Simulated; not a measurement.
A plane-wave DFT run (scalar-relativistic PAW potentials unless the input names others): input and command.

```yaml
crystal:
  lattice:
    - [0.0, 2.2534800447, 2.1222093625]
    - [2.2534800447, 0.0, 2.1222093625]
    - [2.2534800447, 2.2534800447, 0.0]
  atoms:
    - { symbol: Ta, position: [0.5, 0.5, 0.5] }
    - { symbol: "N", position: [0.0, 0.0, 0.0] }
basis:
  ecutwfc: 420
kpoints:
  mp_grid: { grid: [24, 24, 24] }
hamiltonian:
  xc: gga
scf:
  occupations: { method: gaussian, width: 0.15 }
  max_iter: 75
output:
  forces: true
  eigenvalues: true
  stress: true
```

```bash
dft run input.yaml --threads 2 --pin off --max-ram 5120MiB --backend cpu --events-out ev --progress --plain --runs-dir out
```

**Question.** What will the program do with this input?

**Answer.** The program refuses it, because of an unknown functional (hamiltonian.xc: "pbesol" → "gga"). With the sound run's settings it is accepted.

Abridged log:
```
Error: YAML parse error: error: line 14 column 7: hamiltonian.xc: unknown variant `gga`, expected one of `lda`, `lda-pw`, `pw92`, `pbe`, `pbesol`, `rpbe`, `revpbe`, `blyp`, `pbe0`, `revpbe0`, `b3lyp`, `b3lyp5`, `hse06`, `wpbeh`, `hiss`, `lc_wpbe`, `cam_b3lyp`, `hf`, `r2scan`, `r2scanh`, `r2scan0`, `r2scan50`
  --> <input>:14:7
   |
12 |   mp_grid: { grid: [24, 24, 24] }
13 | hamiltonian:
14 |   xc: gga
   |       ^ hamiltonian.xc: unknown variant `gga`, expected one of `lda`, `lda-pw`, `pw92`, `pbe`, `pbesol`, `rpbe`, `revpbe`, `blyp`, `pbe0`, `revpbe0`, `b3lyp`, `b3lyp5`, `hse06`, `wpbeh`, `hiss`, `lc_wpbe`, `cam_b3lyp`, `hf`, `r2scan`, `r2scanh`, `r2scan0`, `r2scan50`
15 | scf:
16 |   occupations: { method: gaussian, width: 0.15 }
   |
```